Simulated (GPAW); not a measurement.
Crystal: TlI.

```
Tl I
1.0
     4.19800    0.00000    0.00000
     0.00000    4.19800    0.00000
     0.00000    0.00000    4.19800
Tl I
1 1
Cartesian
  0.0000 0.0000 0.0000
  2.0990 2.0990 2.0990
```

| Property | Result |
| --- | --- |
| Program | GPAW 26.7.0 |
| Task | relaxation of cell and atoms |
| Functional | PBEsol |
| Dispersion | D3(BJ) |
| Potentials or basis | PAW data sets generated in the run's folder for this functional |
| Cutoff | 600 eV |
| Basis | pw |
| k mesh | 6 × 6 × 6 |
| Occupations | fermi-dirac, width 0.05 eV |
| Spin | no spin polarisation |

At the start: pressure -2.3 GPa; volume 36.99 Å³/atom.

Q: Where does the relaxation end?

A: Over 5 steps the energy falls by 31.4 meV/atom and the volume is 33.14 Å³/atom (-10.4 %); space group Pm-3m (No. 221, to 0.05 Å).

The path:
| step | energy change (eV) | largest force (eV/Å) | pressure (GPa) | volume (Å³) |
| --- | --- | --- | --- | --- |
| 1 | 0.0000 | 0.0000 | -2.30 | 73.98 |
| 2 | -0.0116 | 0.0000 | -2.15 | 73.14 |
| 3 | -0.0555 | 0.0000 | 1.08 | 63.99 |
| 4 | -0.0627 | 0.0000 | -0.17 | 66.66 |
| 5 | -0.0629 | 0.0000 | -0.01 | 66.28 |

Final structure:
```
Tl I
1.0
     4.04695    0.00000    0.00000
     0.00000    4.04695    0.00000
     0.00000    0.00000    4.04695
Tl I
1 1
Direct
  0.00000 0.00000 0.00000
  0.50000 0.50000 0.50000
```

Caveat: the real-space grid changes only in steps as the cell moves.

Cost: the PBEsol+D3(BJ) cell relaxation behind this (2 atoms in its input) took 76 s of wall time on one thread of Arm Neoverse V1. The host was shared, so the time is rough.
